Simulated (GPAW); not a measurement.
Input of a GPAW 26.7.0 run:

Contents of run.py:

```python
from ase.dft.bandgap import bandgap
from ase.io import read, write
from ase.units import GPa
from gpaw import GPAW, PW

atoms = read('POSCAR')
atoms.set_initial_magnetic_moments([0.0, 2.0])

calc = GPAW(mode=PW(800),
            xc='PBE',
            kpts={'size': (7, 7, 7), 'gamma': True},
            occupations={'name': 'fermi-dirac', 'width': 0.05},
            nbands=28,
            convergence={'density': 1e-05, 'energy': 1e-05},
            maxiter=150,
            txt='gpaw.txt')
atoms.calc = calc
energy = atoms.get_potential_energy()
forces = atoms.get_forces()
stress = atoms.get_stress()
calc.write('gs.gpw')
write('result.traj', atoms)
print(f'Energy: {energy:.6f} eV')
print('Forces (eV/A):')
print(forces.round(4))
print('Stress (GPa):', (stress / GPa).round(3))
print('Moments:', calc.get_magnetic_moments().round(3))
print('Fermi level:', round(calc.get_fermi_level(), 4), 'eV')
print(f'Gap: {bandgap(calc)[0]:.4f} eV, direct: {bandgap(calc, direct=True)[0]:.4f} eV')
```

The input POSCAR:

```
PrBi
1.0
    0.0000000000      3.2240000000      3.2240000000
    3.2240000000      0.0000000000      3.2240000000
    3.2240000000      3.2240000000      0.0000000000
Bi Pr
1 1
Direct
    0.5098820000      0.5033380000      0.4970050000
   -0.0101130000      0.0135960000      0.0069550000
```

Potentials or basis: GPAW PAW data sets (gpaw-data 1.2.1), pw.

Launch:

```sh
$ OMP_NUM_THREADS=1 python run.py
```

Problem. What does it give for the largest force?

Solution. 0.335 eV/Å.

Problem. What does it give for the net moment?

Solution. 2.02 μB per cell.

Problem. Predict the band gap on the k mesh.

Solution. None (metal or under the smearing width).

Forces on the atoms (eV/Å):
```
Bi   0.277 -0.135 -0.131
Pr  -0.277  0.135  0.131
```

Caveat: one-centre terms of the f shell are cut off; the magnetic or orbital state may not be the lowest; spin-orbit coupling is left out, which moves the levels of the heavy elements; without U or exact exchange the f levels are misplaced, which can close gaps and shift moments and volumes. The state reached can hang on the start; a lower one may exist.

The PBE single point behind this (2 atoms in its input) took 13 min on one thread of Intel Xeon Platinum 8559C (Emerald Rapids). The host was shared, so the time is rough.
